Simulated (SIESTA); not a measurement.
## Sn2Ir under changes of volume

One of the cells (21.217 Å³/atom); the others are scaled copies at fixed shape and fractional positions:

```
CELL_PARAMETERS angstrom
0.00000 3.16900 3.16900
3.16900 0.00000 3.16900
3.16900 3.16900 0.00000
ATOMIC_POSITIONS crystal
Ir 0.00000 0.00000 0.00000
Sn 0.75000 0.75000 0.75000
Sn 0.25000 0.25000 0.25000
```

| Item | Value |
| --- | --- |
| Program | SIESTA 5.4.2 |
| Functional | LDA |
| Potentials or basis | PseudoDojo 0.4 standard (LDA files) |
| Basis | DZP (energy shift 0.003 Ry; two zetas on semicore shells) |
| Grid cutoff | 800 Ry |
| Energy shift | 0.003 Ry |
| k mesh | 7 × 7 × 7 |
| Occupations | fermi-dirac, width 0.05 eV |
| Spin | no spin polarisation |

```tsv
volume (Å³/atom)	energy over the lowest point (meV/atom)	pressure (GPa)
19.944	33.87	9.4
20.368	?	?
20.792	3.23	2.7
21.217	0.00	0.0
21.641	3.30	-2.3
22.065	12.17	-4.3
22.490	25.96	-6.1
```

Q: What does the run at 20.368 Å³/atom give?

A: Energy over the lowest point 14.09 meV/atom; pressure 5.8 GPa.

Worked out: A Birch-Murnaghan fit of order 3 (a polynomial in V^(-2/3)) to the other rows has its minimum at 21.20 Å³/atom with B0 = V·E''(V) = 124 GPa and B' = 6.6. It gives 14.13 meV/atom at 20.368 Å³/atom, against the run's 14.09, and -dE/dV = 5.7 GPa, against 5.8.

Energies are extrapolated to zero smearing.

Caveats: short orbitals over semicore shells can move pressures by several GPa; the basis of atomic orbitals isn't converged, which shifts pressures, moduli and gaps.

Cost: 7 timed runs behind this (LDA single point; inputs of 3 atoms) took 68 to 82 s of wall time each (median 75 s), on one thread of Arm Neoverse V2. Launch command of the longest: `siesta Sn2Ir.fdf > Sn2Ir.out 2>&1`. The hosts were shared with other jobs.
